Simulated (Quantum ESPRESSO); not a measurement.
# BIr: equation of state with r2SCAN

BIr:

```
Ir B
1.0
     3.04211    0.00000    0.00000
    -1.52105    2.63454    0.00000
     0.00000    0.00000    2.70297
Ir B
1 1
Direct
  0.66667 0.33333 0.00000
  0.00000 0.00000 0.50000
```

The cell comes from a database or a generator and needn't be the stable form of this composition.

| Property | Result |
| --- | --- |
| Program | Quantum ESPRESSO 7.5 |
| Task | equation of state |
| Functional | r2SCAN |
| Potentials or basis | SG15 PBE 1.2 |
| Cutoff | 952 eV |
| Density cutoff | 3810 eV |
| k mesh | 8 × 8 × 8 |
| Occupations | fermi-dirac, width 0.05 eV |
| Spin | no spin polarisation |
| Symmetry | off |
| Mixing beta | 0.5 |
| Most SCF iterations | 120 |
| SCF threshold | 1e-08 Ry |

- Equilibrium volume: 10.76 Å³/atom
- Bulk modulus at fixed shape and positions: 329 GPa
- Pressure derivative of the bulk modulus: 4.5

Energy against volume, from the lowest point:
```tsv
volume (Å³/atom)	energy (meV/atom)
10.182	34.46
10.398	12.57
10.615	1.46
10.832	0.00
11.048	7.19
11.265	22.12
11.481	43.98
```

All runs of the series together: 23 min on 2 threads of Arm Neoverse V1, on a shared host.

Caveat: the potentials were made for another functional, which shifts forces and pressure; the cell was scaled at fixed shape and fractional positions, which overstates the stiffness of a crystal with free parameters, most of all of layers and chains. The run has no spin-orbit coupling, so splittings on Ir are missing.
